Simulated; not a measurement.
CaAs2Pd2:

```
Pd As Ca
1.0
    -2.15490    2.15490    5.11336
     2.15490   -2.15490    5.11336
     2.15490    2.15490   -5.11336
Pd As Ca
2 2 1
Direct
  0.25000 0.75000 0.50000
  0.75000 0.25000 0.50000
  0.62025 0.62025 0.00000
  0.37975 0.37975 0.00000
  0.00000 0.00000 0.00000
```

The cell is a database's computed one.

- Program: an electronic-structure code
- Task: relaxation of cell and atoms
- Functional: PBEsol
- Potentials or basis: built-in PAW
- Cutoff: 420 eV (not typed: the program's choice for these potentials)
- k mesh: 9 × 9 × 9
- Occupations: fermi-dirac, width 0.05 eV
- Spin: no spin polarisation

At the start: volume 19.00 Å³/atom.

Where does the relaxation end?

It ends after 5 steps and the volume is 18.53 Å³/atom (-2.5 %); space group I4/mmm (No. 139, to 0.05 Å).

The path:
```
step  energy change (eV)  largest force (eV/Å)  volume (Å³)
   1              0.0000                0.2418        94.98
   2             -0.0214                0.0428        92.12
   3             -0.0223                0.0086        92.63
   4             -0.0224                0.0044        92.63
   5             -0.0220                0.0044        92.63
```

Final structure:
```xyz
5
Lattice="-2.1381 2.1381 5.0652 2.1381 -2.1381 5.0652 2.1381 2.1381 -5.0652" Properties=species:S:1:pos:R:3 pbc="T T T"
Pd    2.1381    0.0000    2.5326
Pd    0.0000    2.1381    2.5326
As    0.0000    0.0000    6.2909
As    0.0000    0.0000    3.8396
Ca    0.0000    0.0000    0.0000
```

Caveat: the plane-wave basis is chosen anew once the cell has moved, so the energies of steps on either side of that aren't comparable; the PAW data sets come from PBE, with cores solved anew for the run's functional, which leaves a small shift of forces and pressure.

The PBEsol cell relaxation behind this (5 atoms in its input) took 45 s on 2 threads of Arm Neoverse V2, with a peak memory of 0.57 GiB. Launch command: `dft run input.yaml --threads 2 --pin off --max-ram 5632MiB --backend cpu --events-out ev --progress --plain --runs-dir out`. The host was shared, and the program was a development build.
